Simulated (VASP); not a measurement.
# Find the fault: PbSe, G0W0 on PBE

PbSe, Fm-3m (no. 225), 2 atoms in the cell. PBE, GW; PAW potentials Pb_d_GW, Se_GW (PBE set).

The run ends normally, but its results are wrong: correction of the gap between the band edges on the mesh 0.524 in place of 0.443 eV; quasiparticle gap at the zone centre 6.784 in place of 6.823 eV.

The input:

INCAR.step1:
```
PREC     = Accurate       # precision mode
ENCUT    = 300            # plane-wave cutoff, eV
ISMEAR   = 0              # smearing method
SIGMA    = 0.05           # smearing width, eV
LASPH    = True           # aspherical terms in the spheres
LREAL    = False          # projectors in reciprocal space
GGA      = PE             # functional
ALGO     = Normal         # electronic algorithm
EDIFF    = 1E-8           # SCF threshold, eV
NELM     = 150            # most SCF steps
LWAVE    = True           # write WAVECAR
LCHARG   = False          # write CHGCAR
```

INCAR.step2, as INCAR.step1 but for:
```
- ALGO = Normal
- NELM = 150
+ ALGO = Exact
+ NELM = 1
+ ISTART = 1
+ NBANDS = 204
+ LOPTICS = True
```

INCAR.step3:
```
PREC     = Accurate       # precision mode
ENCUT    = 300            # plane-wave cutoff, eV
ISMEAR   = 0              # smearing method
SIGMA    = 0.05           # smearing width, eV
LASPH    = True           # aspherical terms in the spheres
LREAL    = False          # projectors in reciprocal space
GGA      = PE             # functional
ALGO     = EVGW0          # electronic algorithm
NBANDS   = 204            # bands
NBANDSGW = 15           
ENCUTGW  = 100            # cutoff of the response function
NOMEGA   = 96             # frequency points
PRECFOCK = Normal       
ISTART   = 1            
LWAVE    = False          # write WAVECAR
LCHARG   = False          # write CHGCAR
NELMGW   = 1            
OMEGAMAX = 30           
CSHIFT   = 0.001         
```

KPOINTS:
```
k-points
0
Gamma
  3 3 3
```

POSCAR:
```
PbSe
1.0
    0.0000000000      3.0606500000      3.0606500000
    3.0606500000      0.0000000000      3.0606500000
    3.0606500000      3.0606500000      0.0000000000
Pb Se
1 1
Direct
    0.0000000000      0.0000000000      0.0000000000
    0.5000000000      0.5000000000      0.5000000000
```

Commands (each step's output is kept before the next begins):
```
cat potpaw_PBE.64/Pb_d_GW/POTCAR potpaw_PBE.64/Se_GW/POTCAR > POTCAR
cp INCAR.step1 INCAR
mpirun -np 4 vasp_std > vasp.out
cp INCAR.step2 INCAR
mpirun -np 4 vasp_std > vasp.out
cp INCAR.step3 INCAR
mpirun -np 4 vasp_std > vasp.out
```

## Answer

Cause: complex shift below the frequency spacing.

Changes that mend it:
```
(step 3)
- CSHIFT = 0.001
```

The working inputs serve as the yardstick here. Their own meshes and cutoffs needn't be converged.

Run times: 3 timed runs behind this (inputs of 2 atoms) took 28 s to 30 min of wall time each, on 4 MPI ranks of AMD EPYC 9R45 (Zen 5). For example: PBE relaxation, 30 min. The hosts were shared, so the times are rough.
